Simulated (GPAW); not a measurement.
# InP (F-43m) in GPAW: further runs

Aim: see how the results for InP move with the level of theory and the settings. Levels: PBEsol+D3(BJ), PBEsol+D4, RPBE+D3(BJ), RPBE+D4. Tasks: relaxation of cell and atoms.

All numbers are computed with GPAW 26.7.0; they aren't measurements. Logs are shortened: lines on timing, memory, paths and dates and some standing lists are left out, and cuts for length are marked. The log counts tension as positive stress, the text compression.

### 1 The structure

Symmetry: F-43m, No. 216, cubic system. The conventional cell has a = 5.861 Å, b = 5.861 Å, c = 5.861 Å, α = 90.00°, β = 90.00°, γ = 90.00°. In (site symmetry -43m) has 4 P at 2.54 Å as nearest neighbours. P (site symmetry -43m) has 4 In at 2.54 Å as nearest neighbours.

### 2 Relaxation of cell and atoms, PBEsol+D3(BJ), target pressure -2 GPa, at which the enthalpy is minimised

File run.py:

```python
from ase import Atoms
from ase.calculators.mixing import SumCalculator
from ase.filters import FrechetCellFilter
from ase.io import write
from ase.optimize import BFGS
from ase.units import GPa
from dftd3.ase import DFTD3
from gpaw import GPAW, PW, setup_paths

setup_paths.insert(0, '.')

atoms = Atoms(['In', 'P'],
              cell=[[0.0, 2.9305, 2.9305],
                    [2.9305, 0.0, 2.9305],
                    [2.9305, 2.9305, 0.0]],
              scaled_positions=[[0.0, 0.0, 0.0],
                                [0.75, 0.75, 0.75]],
              pbc=True)

calc = GPAW(mode=PW(600),
            xc='PBEsol',
            kpts={'size': (8, 8, 8), 'gamma': True},
            occupations={'name': 'fermi-dirac', 'width': 0.05},
            nbands=18,
            convergence={'density': 1e-05, 'forces': 0.0001},
            maxiter=150,
            txt='gpaw.txt')
atoms.calc = SumCalculator([calc, DFTD3(method='pbesol', damping='d3bj')])
opt = BFGS(FrechetCellFilter(atoms, scalar_pressure=-2 * GPa), trajectory='relax.traj', logfile='-')
done = opt.run(fmax=0.02, steps=40)
calc.write('gs.gpw')
write('result.traj', atoms)
print('Converged:', done)
print('Cell:', atoms.cell.cellpar().round(4))
print('Volume:', round(atoms.get_volume(), 4))
print(atoms.get_scaled_positions().round(5))
```

Potentials or basis: PAW data sets generated in the run's folder for this functional, pw.

Run with:

```bash
$ gpaw-setup -f PBEsol In P
$ OMP_NUM_THREADS=1 python run.py
```

gpaw.txt:

```text
__  _  _
 | _ |_)|_||  |
 |__||  | ||/\| - 26.7.0

Input parameters:
  mode=PW(ecut=600.0),
  convergence={'density': 1e-05, 'forces': 0.0001},
  kpts=MonkhorstPack(size=(8, 8, 8), gamma=True),
  maxiter=150,
  nbands=18,
  occupations=Occupations(name='fermi-dirac', width=0.05),
  xc=XC(name='PBEsol')

Diagonalizing LCAO Hamiltonian
Converting LCAO to pw mode

                     P

       In

Atoms  # Å, Bohr magnetons
|   | symbol |        x |        y |        z |    initial magnetic moments |
|---|--------|----------|----------|----------|-----------------------------|
| 0 |     In | 0.000000 | 0.000000 | 0.000000 | ( 0.0000,  0.0000,  0.0000) |
| 1 |      P | 4.395750 | 4.395750 | 4.395750 | ( 0.0000,  0.0000,  0.0000) |

Unit cell  # Å
| periodic |        x |        y |        z |  lengths |    angles |
|----------|----------|----------|----------|----------|-----------|
|      yes | 0.000000 | 2.930500 | 2.930500 | 4.144353 | 60.000000 |
|      yes | 2.930500 | 0.000000 | 2.930500 | 4.144353 | 60.000000 |
|      yes | 2.930500 | 2.930500 | 0.000000 | 4.144353 | 60.000000 |

Number of symmetries: 24
Symmetry operations  # r_c * U_cc + t_c -> r_c
|    | kind |            matrix            |
|----|------|------------------------------|
|  0 |  E   |  1, 0, 0,  0, 1, 0,  0, 0, 1 |
|  1 |  σ   |  1, 0, 0,  0, 0, 1,  0, 1, 0 |
|  2 |  σ   |  1, 0,-1,  0, 1,-1,  0, 0,-1 |
|  3 |  C3  |  1, 0,-1,  0, 0,-1,  0, 1,-1 |
|  4 |  C3  |  1,-1, 0,  0,-1, 1,  0,-1, 0 |
|  5 |  σ   |  1,-1, 0,  0,-1, 0,  0,-1, 1 |
|  6 |  σ   |  0, 1, 0,  1, 0, 0,  0, 0, 1 |
|  7 |  C3  |  0, 1, 0,  0, 0, 1,  1, 0, 0 |
|  8 |  C2  |  0, 1,-1,  1, 0,-1,  0, 0,-1 |
|  9 |  S4  |  0, 1,-1,  0, 0,-1,  1, 0,-1 |
| 10 |  C3  |  0, 0, 1,  1, 0, 0,  0, 1, 0 |
| 11 |  σ   |  0, 0, 1,  0, 1, 0,  1, 0, 0 |
| 12 |  S4  |  0, 0,-1,  1, 0,-1,  0, 1,-1 |
| 13 |  C3  |  0, 0,-1,  0, 1,-1,  1, 0,-1 |
| 14 |  S4  |  0,-1, 1,  1,-1, 0,  0,-1, 0 |
| 15 |  C2  |  0,-1, 1,  0,-1, 0,  1,-1, 0 |
| 16 |  C3  |  0,-1, 0,  1,-1, 0,  0,-1, 1 |
| 17 |  S4  |  0,-1, 0,  0,-1, 1,  1,-1, 0 |
| 18 |  S4  | -1, 1, 0, -1, 0, 1, -1, 0, 0 |
| 19 |  C3  | -1, 1, 0, -1, 0, 0, -1, 0, 1 |
| 20 |  C3  | -1, 0, 1, -1, 1, 0, -1, 0, 0 |
| 21 |  S4  | -1, 0, 1, -1, 0, 0, -1, 1, 0 |
| 22 |  σ   | -1, 0, 0, -1, 1, 0, -1, 0, 1 |
| 23 |  C2  | -1, 0, 0, -1, 0, 1, -1, 1, 0 |
[... 123 lines left out ...]
xc functional:
  name: PBEsol with 2 nearest neighbor stencil

convergence criteria:
- Maximum integral of absolute [dens]ity change: 1e-05 electrons / valence electron
- Maximum change in the atomic [forces] across last 2 cycles: 0.0001 eV/Ang OR
Maximum error relative to the maximum force is below inf
- Maximum [total energy] change in last 3 cyles: 0.0005 eV / valence electron
- Maximum integral of absolute [eigenst]ate change: 4e-08 eV^2 / valence electron
maximum number of iterations: 150

SCF iterations
|iter     | |      energy | eigst |  dens |force |
|---------|-|-------------|-------|-------|------|
|iter:   1| |   -9.731748 | -0.27 |       |      |
|iter:   2| |   -9.660427 | -2.22 | -1.14 |      |
|iter:   3| |   -9.385041 | -1.82 | -1.18 |      |
|iter:   4| |   -9.381826 | -3.27 | -1.76 |      |
|iter:   5| |   -9.381488c| -4.06 | -2.29 |      |
|iter:   6| |   -9.381514c| -5.48 | -3.07 |      |
|iter:   7| |   -9.381517c| -6.50 | -3.59 |      |
|iter:   8| |   -9.381517c| -8.28c| -4.62 |      |
|iter:   9| |   -9.381517c| -8.60c| -5.39c|      |
|iter:  10| |   -9.381517c| -9.14c| -6.00c|-15.95c|

Converged in 10 steps
Energy contributions relative to reference atoms: (reference = -169189.500966)

Energy contributions:
  Kinetic:          20.147287
  Coulomb:         -18.609073
  Zero:              0.123390
  External:          0.000000
  Xc:              -11.043114
  Entropy:          -0.000012
  Spinorbit:         0.000000
  ----------------------------
  Free energy:      -9.381523
  Extrapolated:     -9.381517

dipole moment: (-16.929162, -16.929162, -16.929162)  # |e|*Ang

Fermi level: 5.155
Eigenvalues  # (at kpt = [0.000, 0.000, 0.000])
| band index |      eig [eV] | occ [0-2] |
|------------|---------------|-----------|
|          0 |        -9.256 |     2.000 |
|          1 |        -9.256 |     2.000 |
|          2 |        -9.256 |     2.000 |
|          3 |        -9.099 |     2.000 |
|          4 |        -9.099 |     2.000 |
|          5 |        -6.732 |     2.000 |
[... 10 lines left out ...]
|         16 |        15.878 |     0.000 |
|         17 |        15.878 |     0.000 |

Gap: 0.611 eV
Transition (v -> c):
  (s=0, k=0, n=8, [0.00, 0.00, 0.00]) -> (s=0, k=0, n=9, [0.00, 0.00, 0.00])
No difference between direct/indirect transitions

Stress tensor  # eV/Ang^3
|         x |         y |         z |
|-----------|-----------|-----------|
| -0.002250 |  0.000000 |  0.000000 |
|  0.000000 | -0.002250 |  0.000000 |
|  0.000000 |  0.000000 | -0.002250 |

Forces  # eV/Ang
|        x |        y |       z |
|----------|----------|---------|
| -0.00000 | -0.00000 | 0.00000 |  # In   0
| -0.00000 |  0.00000 | 0.00000 |  # P    1

Interpolating wave functions to new cell

                     P

       In

Atoms  # Å, Bohr magnetons
|   | symbol |         x |         y |        z |    initial magnetic moments |
|---|--------|-----------|-----------|----------|-----------------------------|
| 0 |     In | -0.000000 | -0.000000 | 0.000000 | ( 0.0000,  0.0000,  0.0000) |
| 1 |      P |  4.398026 |  4.398026 | 4.398026 | ( 0.0000,  0.0000,  0.0000) |

Unit cell  # Å
| periodic |         x |         y |         z |  lengths |    angles |
|----------|-----------|-----------|-----------|----------|-----------|
|      yes | -0.000000 |  2.932017 |  2.932017 | 4.146499 | 60.000000 |
|      yes |  2.932017 | -0.000000 |  2.932017 | 4.146499 | 60.000000 |
|      yes |  2.932017 |  2.932017 | -0.000000 | 4.146499 | 60.000000 |

Number of symmetries: 24
Symmetry operations  # r_c * U_cc + t_c -> r_c
|    | kind |            matrix            |
|----|------|------------------------------|
|  0 |  E   |  1, 0, 0,  0, 1, 0,  0, 0, 1 |
|  1 |  σ   |  1, 0, 0,  0, 0, 1,  0, 1, 0 |
|  2 |  σ   |  1, 0,-1,  0, 1,-1,  0, 0,-1 |
|  3 |  C3  |  1, 0,-1,  0, 0,-1,  0, 1,-1 |
|  4 |  C3  |  1,-1, 0,  0,-1, 1,  0,-1, 0 |
|  5 |  σ   |  1,-1, 0,  0,-1, 0,  0,-1, 1 |
|  6 |  σ   |  0, 1, 0,  1, 0, 0,  0, 0, 1 |
|  7 |  C3  |  0, 1, 0,  0, 0, 1,  1, 0, 0 |
|  8 |  C2  |  0, 1,-1,  1, 0,-1,  0, 0,-1 |
|  9 |  S4  |  0, 1,-1,  0, 0,-1,  1, 0,-1 |
| 10 |  C3  |  0, 0, 1,  1, 0, 0,  0, 1, 0 |
| 11 |  σ   |  0, 0, 1,  0, 1, 0,  1, 0, 0 |
| 12 |  S4  |  0, 0,-1,  1, 0,-1,  0, 1,-1 |
| 13 |  C3  |  0, 0,-1,  0, 1,-1,  1, 0,-1 |
| 14 |  S4  |  0,-1, 1,  1,-1, 0,  0,-1, 0 |
| 15 |  C2  |  0,-1, 1,  0,-1, 0,  1,-1, 0 |
| 16 |  C3  |  0,-1, 0,  1,-1, 0,  0,-1, 1 |
| 17 |  S4  |  0,-1, 0,  0,-1, 1,  1,-1, 0 |
| 18 |  S4  | -1, 1, 0, -1, 0, 1, -1, 0, 0 |
| 19 |  C3  | -1, 1, 0, -1, 0, 0, -1, 0, 1 |
| 20 |  C3  | -1, 0, 1, -1, 1, 0, -1, 0, 0 |
| 21 |  S4  | -1, 0, 1, -1, 0, 0, -1, 1, 0 |
| 22 |  σ   | -1, 0, 0, -1, 1, 0, -1, 0, 1 |
| 23 |  C2  | -1, 0, 0, -1, 0, 1, -1, 1, 0 |
[... 167 lines left out ...]
|          1 |        -9.269 |     2.000 |
|          2 |        -9.269 |     2.000 |
|          3 |        -9.113 |     2.000 |
|          4 |        -9.113 |     2.000 |
|          5 |        -6.738 |     2.000 |
[... 10 lines left out ...]
|         16 |        15.858 |     0.000 |
|         17 |        15.858 |     0.000 |

Gap: 0.603 eV
Transition (v -> c):
  (s=0, k=0, n=8, [0.00, 0.00, 0.00]) -> (s=0, k=0, n=9, [0.00, 0.00, 0.00])
No difference between direct/indirect transitions

Stress tensor  # eV/Ang^3
|         x |         y |         z |
|-----------|-----------|-----------|
| -0.001584 |  0.000000 | -0.000000 |
|  0.000000 | -0.001584 | -0.000000 |
| -0.000000 | -0.000000 | -0.001584 |

Forces  # eV/Ang
|        x |       y |        z |
|----------|---------|----------|
|  0.00000 | 0.00000 |  0.00000 |  # In   0
| -0.00000 | 0.00000 | -0.00000 |  # P    1

Interpolating wave functions to new cell

                     P

       In

Atoms  # Å, Bohr magnetons
|   | symbol |        x |        y |        z |    initial magnetic moments |
|---|--------|----------|----------|----------|-----------------------------|
| 0 |     In | 0.000000 | 0.000000 | 0.000000 | ( 0.0000,  0.0000,  0.0000) |
| 1 |      P | 4.406209 | 4.406209 | 4.406209 | ( 0.0000,  0.0000,  0.0000) |

Unit cell  # Å
| periodic |         x |         y |        z |  lengths |    angles |
|----------|-----------|-----------|----------|----------|-----------|
|      yes | -0.000000 |  2.937473 | 2.937473 | 4.154214 | 60.000000 |
|      yes |  2.937473 | -0.000000 | 2.937473 | 4.154214 | 60.000000 |
|      yes |  2.937473 |  2.937473 | 0.000000 | 4.154214 | 60.000000 |

Number of symmetries: 24
Symmetry operations  # r_c * U_cc + t_c -> r_c
|    | kind |            matrix            |
|----|------|------------------------------|
|  0 |  E   |  1, 0, 0,  0, 1, 0,  0, 0, 1 |
|  1 |  σ   |  1, 0, 0,  0, 0, 1,  0, 1, 0 |
|  2 |  σ   |  1, 0,-1,  0, 1,-1,  0, 0,-1 |
|  3 |  C3  |  1, 0,-1,  0, 0,-1,  0, 1,-1 |
|  4 |  C3  |  1,-1, 0,  0,-1, 1,  0,-1, 0 |
|  5 |  σ   |  1,-1, 0,  0,-1, 0,  0,-1, 1 |
|  6 |  σ   |  0, 1, 0,  1, 0, 0,  0, 0, 1 |
|  7 |  C3  |  0, 1, 0,  0, 0, 1,  1, 0, 0 |
|  8 |  C2  |  0, 1,-1,  1, 0,-1,  0, 0,-1 |
|  9 |  S4  |  0, 1,-1,  0, 0,-1,  1, 0,-1 |
| 10 |  C3  |  0, 0, 1,  1, 0, 0,  0, 1, 0 |
| 11 |  σ   |  0, 0, 1,  0, 1, 0,  1, 0, 0 |
| 12 |  S4  |  0, 0,-1,  1, 0,-1,  0, 1,-1 |
| 13 |  C3  |  0, 0,-1,  0, 1,-1,  1, 0,-1 |
| 14 |  S4  |  0,-1, 1,  1,-1, 0,  0,-1, 0 |
| 15 |  C2  |  0,-1, 1,  0,-1, 0,  1,-1, 0 |
| 16 |  C3  |  0,-1, 0,  1,-1, 0,  0,-1, 1 |
| 17 |  S4  |  0,-1, 0,  0,-1, 1,  1,-1, 0 |
| 18 |  S4  | -1, 1, 0, -1, 0, 1, -1, 0, 0 |
| 19 |  C3  | -1, 1, 0, -1, 0, 0, -1, 0, 1 |
| 20 |  C3  | -1, 0, 1, -1, 1, 0, -1, 0, 0 |
| 21 |  S4  | -1, 0, 1, -1, 0, 0, -1, 1, 0 |
| 22 |  σ   | -1, 0, 0, -1, 1, 0, -1, 0, 1 |
| 23 |  C2  | -1, 0, 0, -1, 0, 1, -1, 1, 0 |
[... 120 lines left out ...]
poisson solver:
  ecut: 4800.0  # eV

xc functional:
  name: PBEsol with 2 nearest neighbor stencil

convergence criteria:
- Maximum integral of absolute [dens]ity change: 1e-05 electrons / valence electron
- Maximum change in the atomic [forces] across last 2 cycles: 0.0001 eV/Ang OR
Maximum error relative to the maximum force is below inf
- Maximum [total energy] change in last 3 cyles: 0.0005 eV / valence electron
- Maximum integral of absolute [eigenst]ate change: 4e-08 eV^2 / valence electron
maximum number of iterations: 150

SCF iterations
|iter     | |      energy | eigst |  dens |force |
|---------|-|-------------|-------|-------|------|
|iter:   1| |   -9.383141 | -2.55 |       |      |
|iter:   2| |   -9.382924 | -5.02 | -2.47 |      |
|iter:   3| |   -9.381884c| -4.48 | -2.51 |      |
|iter:   4| |   -9.381886c| -5.49 | -3.24 |      |
|iter:   5| |   -9.381893c| -5.90 | -3.59 |      |
|iter:   6| |   -9.381893c| -8.10c| -4.77 |      |
|iter:   7| |   -9.381893c| -8.44c| -5.07c|      |
|iter:   8| |   -9.381893c| -8.89c| -5.61c|-16.15c|

Converged in 8 steps
Energy contributions relative to reference atoms: (reference = -169189.500966)

Energy contributions:
  Kinetic:          19.593305
  Coulomb:         -18.173665
  Zero:              0.123402
  External:          0.000000
  Xc:              -10.924927
  Entropy:          -0.000016
  Spinorbit:         0.000000
  ----------------------------
  Free energy:      -9.381901
  Extrapolated:     -9.381893

dipole moment: (-16.982287, -16.982287, -16.982287)  # |e|*Ang

Fermi level: 5.061
Eigenvalues  # (at kpt = [0.000, 0.000, 0.000])
| band index |      eig [eV] | occ [0-2] |
|------------|---------------|-----------|
|          0 |        -9.317 |     2.000 |
|          1 |        -9.317 |     2.000 |
|          2 |        -9.317 |     2.000 |
|          3 |        -9.164 |     2.000 |
|          4 |        -9.164 |     2.000 |
|          5 |        -6.759 |     2.000 |
[... 10 lines left out ...]
|         16 |        15.786 |     0.000 |
|         17 |        15.786 |     0.000 |

Gap: 0.573 eV
Transition (v -> c):
  (s=0, k=0, n=8, [0.00, 0.00, 0.00]) -> (s=0, k=0, n=9, [0.00, 0.00, 0.00])
No difference between direct/indirect transitions

Stress tensor  # eV/Ang^3
|         x |         y |         z |
|-----------|-----------|-----------|
|  0.000782 | -0.000000 | -0.000000 |
| -0.000000 |  0.000782 |  0.000000 |
| -0.000000 |  0.000000 |  0.000782 |

Forces  # eV/Ang
|        x |        y |        z |
|----------|----------|----------|
| -0.00000 | -0.00000 | -0.00000 |  # In   0
|  0.00000 |  0.00000 |  0.00000 |  # P    1

# Writing to gs.gpw (mode='')
```

It took 44 s on 1 thread of Arm Neoverse V1, shared host; peak memory 0.2 GiB.

What came out:

- Free energy: -9.9740 eV
- Relaxed volume: 25.35 Å³/atom
- Relaxed cell: a = 4.154 Å, b = 4.154 Å, c = 4.154 Å, α = 60.00°, β = 60.00°, γ = 60.00°
- Space group after relaxing (to 0.05 Å): F-43m (No. 216)
- Energy change on relaxing (the enthalpy is what falls): +1.9 meV/atom
- Ionic steps: 3
- Pressure after relaxing: -2.0 GPa
- Band gap on the k mesh: 0.57 eV, direct
- Dispersion energy per atom: -0.296 eV

Step by step:
```tsv
step	energy change (eV)	largest force (eV/Å)	pressure (GPa)	volume (Å³)
1	0.0000	0.0000	-1.54	50.33
2	0.0007	0.0000	-1.64	50.41
3	0.0039	0.0000	-2.00	50.69
```

Final structure:
```
CELL_PARAMETERS angstrom
0.00000 2.93747 2.93747
2.93747 0.00000 2.93747
2.93747 2.93747 0.00000
ATOMIC_POSITIONS crystal
In 0.00000 0.00000 0.00000
P 0.75000 0.75000 0.75000
```

Caveat: the real-space grid changes only in steps as the cell moves; spin-orbit coupling is left out, which moves the levels of the heavy elements.

### 3 Relaxation of cell and atoms, PBEsol+D4

run.py, as its differences from that of step 2:

```diff
@@ -4,5 +4,4 @@
 from ase.io import write
-from ase.optimize import BFGS
-from ase.units import GPa
-from dftd3.ase import DFTD3
+from ase.optimize import LBFGS
+from dftd4.ase import DFTD4
 from gpaw import GPAW, PW, setup_paths
@@ -27,5 +26,5 @@
             txt='gpaw.txt')
-atoms.calc = SumCalculator([calc, DFTD3(method='pbesol', damping='d3bj')])
-opt = BFGS(FrechetCellFilter(atoms, scalar_pressure=-2 * GPa), trajectory='relax.traj', logfile='-')
-done = opt.run(fmax=0.02, steps=40)
+atoms.calc = SumCalculator([calc, DFTD4(method='pbesol')])
+opt = LBFGS(FrechetCellFilter(atoms), trajectory='relax.traj', logfile='-')
+done = opt.run(fmax=0.02, steps=100)
 calc.write('gs.gpw')
```

Potentials or basis: PAW data sets generated in the run's folder for this functional, pw.

Run with:

```bash
$ gpaw-setup -f PBEsol In P
$ OMP_NUM_THREADS=1 python run.py
```

Wall time 87 s (1 thread of Arm Neoverse V1, shared host); peak memory 0.25 GiB.

The run converged. Its results:

| Property | Result |
| --- | --- |
| Free energy | -9.7791 eV |
| Relaxed volume | 24.86 Å³/atom |
| Relaxed cell | a = 4.127 Å, b = 4.127 Å, c = 4.127 Å, α = 60.00°, β = 60.00°, γ = 60.00° |
| Space group after relaxing (to 0.05 Å) | F-43m (No. 216) |
| Energy gained by relaxing | 0.7 meV/atom |
| Ionic steps | 3 |
| Pressure after relaxing | 0.0 GPa |
| Band gap on the k mesh | 0.68 eV, direct |
| Dispersion energy per atom | -0.200 eV |

Step by step:
```csv
step,energy change (eV),largest force (eV/Å),pressure (GPa),volume (Å³)
1,0.0000,0.0000,-0.84,50.33
2,-0.0006,0.0000,-0.65,50.19
3,-0.0014,0.0000,0.01,49.72
```

Final structure:
```xyz
2
Lattice="0.0000 2.9186 2.9186 2.9186 0.0000 2.9186 2.9186 2.9186 0.0000" Properties=species:S:1:pos:R:3 pbc="T T T"
In    0.0000    0.0000    0.0000
P     4.3778    4.3778    4.3778
```

Levels at points of the mesh, in eV from the valence-band top:
```
           k point  band 6  band 7  band 8  band 9  band 10  band 11  band 12  band 13
(0.00, 0.00, 0.00)  -11.64    0.00    0.00    0.00     0.68     3.99     3.99     3.99
(0.50, 0.00, 0.00)   -9.84   -5.87   -1.01   -1.01     1.43     4.72     4.72     6.97
(0.50, 0.50, 0.00)   -9.16   -5.86   -2.41   -2.41     1.61     2.17     9.17     9.58
(0.50, 0.50, 0.50)   -9.84   -5.87   -1.01   -1.01     1.43     4.72     4.72     6.97
```

Caveat: the real-space grid changes only in steps as the cell moves; spin-orbit coupling is left out, which moves the levels of the heavy elements. As with any semilocal functional, this PBEsol gap is likely too small.

### 4 Relaxation of cell and atoms, RPBE+D3(BJ), target pressure -2 GPa, at which the enthalpy is minimised

File run.py:

```python
from ase.calculators.mixing import SumCalculator
from ase.filters import FrechetCellFilter
from ase.io import read, write
from ase.optimize import BFGS
from ase.units import GPa
from dftd3.ase import DFTD3
from gpaw import GPAW, PW

atoms = read('InP.xyz')

calc = GPAW(mode=PW(600),
            xc='RPBE',
            kpts={'size': (8, 8, 8), 'gamma': True},
            occupations={'name': 'fermi-dirac', 'width': 0.05},
            nbands=18,
            convergence={'density': 1e-05, 'forces': 0.0001},
            maxiter=150,
            txt='gpaw.txt')
atoms.calc = SumCalculator([calc, DFTD3(method='rpbe', damping='d3bj')])
opt = BFGS(FrechetCellFilter(atoms, scalar_pressure=-2 * GPa), trajectory='relax.traj', logfile='-')
done = opt.run(fmax=0.02, steps=40)
calc.write('gs.gpw')
write('result.traj', atoms)
print('Converged:', done)
print('Cell:', atoms.cell.cellpar().round(4))
print('Volume:', round(atoms.get_volume(), 4))
print(atoms.get_scaled_positions().round(5))
```

File InP.xyz:

```xyz
2
Lattice="0.0000000000 2.9305000000 2.9305000000 2.9305000000 0.0000000000 2.9305000000 2.9305000000 2.9305000000 0.0000000000" Properties=species:S:1:pos:R:3 pbc="T T T"
In     0.0000000000      0.0000000000      0.0000000000
P      4.3957500000      4.3957500000      4.3957500000
```

Potentials or basis: the program's PAW data sets (release 1.2.1) made for this functional, pw.

Run with:

```bash
$ OMP_NUM_THREADS=1 python run.py
```

Run time: 62 s. Hardware: 1 thread of Arm Neoverse V1, shared host; peak memory 0.22 GiB.

The run converged. Its results:

| Property | Result |
| --- | --- |
| Free energy | -10.8092 eV |
| Relaxed volume | 23.85 Å³/atom |
| Relaxed cell | a = 4.071 Å, b = 4.071 Å, c = 4.071 Å, α = 60.00°, β = 60.00°, γ = 60.00° |
| Space group after relaxing (to 0.05 Å) | F-43m (No. 216) |
| Energy change on relaxing (the enthalpy is what falls) | -31.1 meV/atom |
| Ionic steps | 4 |
| Pressure after relaxing | -2.0 GPa |
| Band gap on the k mesh | 1.14 eV, direct |
| Dispersion energy per atom | -1.504 eV |

Step by step:
| step | energy change (eV) | largest force (eV/Å) | pressure (GPa) | volume (Å³) |
| --- | --- | --- | --- | --- |
| 1 | 0.0000 | 0.0000 | -5.46 | 50.33 |
| 2 | -0.0185 | 0.0000 | -4.79 | 49.75 |
| 3 | -0.0641 | 0.0000 | -1.77 | 47.54 |
| 4 | -0.0623 | 0.0000 | -2.01 | 47.69 |

Final structure:
```
CELL_PARAMETERS angstrom
0.00000 2.87836 2.87836
2.87836 0.00000 2.87836
2.87836 2.87836 0.00000
ATOMIC_POSITIONS crystal
In 0.00000 0.00000 0.00000
P 0.75000 0.75000 0.75000
```

Levels at points of the mesh, in eV from the valence-band top:
| k point | band 7 | band 8 | band 9 | band 10 | band 11 | band 12 |
| --- | --- | --- | --- | --- | --- | --- |
| (0.00, 0.00, 0.00) | 0.00 | 0.00 | 0.00 | 1.14 | 4.11 | 4.11 |
| (0.50, 0.50, 0.00) | -5.94 | -2.51 | -2.51 | 1.78 | 2.35 | 9.71 |
| (0.50, 0.50, 0.50) | -5.98 | -1.06 | -1.06 | 1.73 | 4.84 | 4.84 |

Caveat: the real-space grid changes only in steps as the cell moves; spin-orbit coupling is left out, which moves the levels of the heavy elements.

(Part 1 of 2 ends here.)
